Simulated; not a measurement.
The system is SiO2 (Cristobalite).

```
CELL_PARAMETERS angstrom
4.98200 0.00000 0.00000
0.00000 4.98200 0.00000
0.00000 0.00000 6.96300
ATOMIC_POSITIONS crystal
Si 0.79897 0.20103 0.75000
Si 0.70103 0.70103 0.50000
Si 0.20103 0.79897 0.25000
Si 0.29897 0.29897 0.00000
O 0.10347 0.23989 0.82187
O 0.26011 0.60347 0.07187
O 0.89653 0.76011 0.32187
O 0.73989 0.39653 0.57187
O 0.60347 0.26011 0.92813
O 0.76011 0.89653 0.67813
O 0.39653 0.73989 0.42813
O 0.23989 0.10347 0.17813
```

Base run:

| Item | Value |
| --- | --- |
| Program | unnamed code |
| Functional | PBE |
| Potentials or basis | built-in PAW |
| Cutoff | 420 eV |
| Density cutoff | 1680 eV |
| k mesh | 6 × 6 × 4 |
| Occupations | fermi-dirac, width 0.05 eV |
| Spin | no spin polarisation |

Its results: band gap on the k mesh 5.76 eV, direct; pressure 6.3 GPa; largest force 0.409 eV/Å.

Problem. The run is repeated on the same cell with these changes: functional from PBE to BLYP. What comes out?

Solution. Band gap on the k mesh 5.78 eV, direct; pressure 7.5 GPa; largest force 0.407 eV/Å.

BLYP binds less tightly than PBE, so the same cell stands under more pressure.

Caveats: the cell was measured hot, at 340 K; the potentials were made for another functional, which shifts forces and pressure (some runs); the PAW data sets come from PBE, with cores solved anew for the run's functional, which leaves a small shift of forces and pressure (some runs).

Not every run made on this cell is shown here.

Wall time of the runs with 12 atoms in the input: PBE single point, 5.7 s on 4 threads of AMD EPYC 7R13 (Zen 3); BLYP band structure, 24 s on 4 threads of Arm Neoverse V2. Launch command: `dft run input.yaml --threads 4 --pin off --max-ram 11264MiB --backend cpu --events-out ev --progress --plain --runs-dir out`. The times give a sense of scale, and aren't a controlled comparison. The hosts were shared, so the times are rough. The program was a development build.
